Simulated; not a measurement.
Theory: DFT PBE, scalar-relativistic, plane waves, PAW. All cells share a 420 eV cutoff and Γ-centred k meshes spaced at most 0.3 Å⁻¹ (0.19 for metals, 2π included).

Temperature and zero-point effects are left out. Larger cells and other orderings weren't all tried, so the list isn't exhaustive. The k mesh leaves about 4 meV/atom of noise in metals. No run is spin-polarised.

(1) Which of these relaxed structures of Zr5Al3 is the lowest in energy?
A.

```xyz
16
Lattice="-5.5342 5.5342 2.6981 5.5342 -5.5342 2.6981 5.5342 5.5342 -2.6981" Properties=species:S:1:pos:R:3 pbc="T T T"
Zr    0.0000    5.5342    1.3491
Zr    5.5342    0.0000    1.3491
Zr    6.4054    3.1077    0.0000
Zr    3.1077    4.6629    0.0000
Zr    2.4265    0.8712    2.6981
Zr   -0.8712    2.4265    2.6981
Zr    8.6418    0.8712    0.0000
Zr   -3.1077    4.6629    2.6981
Zr    4.6629    3.1077    2.6981
Zr    0.8712    2.4265    0.0000
Al    0.0000    0.0000    1.3491
Al    0.0000    0.0000    4.0472
Al    1.8073    3.7269    2.6981
Al    3.7269   -1.8073    2.6981
Al    1.8073    7.3414    0.0000
Al    3.7269    1.8073    0.0000
```

B.

```xyz
16
Lattice="8.3303 0.0000 0.0000 -4.1651 7.2142 0.0000 0.0000 0.0000 5.5440" Properties=species:S:1:pos:R:3 pbc="T T T"
Zr    4.1651    2.4047    2.7720
Zr    0.0000    4.8095    0.0000
Zr    0.0000    4.8095    2.7720
Zr    4.1651    2.4047    0.0000
Zr   -3.1704    5.4912    4.1580
Zr    1.9895    0.0000    1.3860
Zr    3.1704    5.4912    1.3860
Zr    0.9948    1.7230    4.1580
Zr    6.3407    0.0000    4.1580
Zr   -0.9948    1.7230    1.3860
Al   -1.6386    2.8381    4.1580
Al    5.0531    0.0000    1.3860
Al    1.6386    2.8381    1.3860
Al    2.5266    4.3761    4.1580
Al    3.2771    0.0000    4.1580
Al   -2.5266    4.3761    1.3860
```

Results:

(1) A. The I4/mcm (No. 140) one; the other lies 19 meV/atom higher.

Run times: 4 of the runs behind this (PBE cell relaxation) took 34 s to 13 min of wall time each, on one thread of Arm Neoverse V2 or Intel Xeon Platinum 8259CL (Skylake/Cascade Lake), where recorded. Launch command of the longest: `dft run input.yaml --threads 1 --pin off --max-ram 2560MiB --backend cpu --events-out ev --progress --plain --runs-dir out`. Some hosts were shared, and the program was a development build.
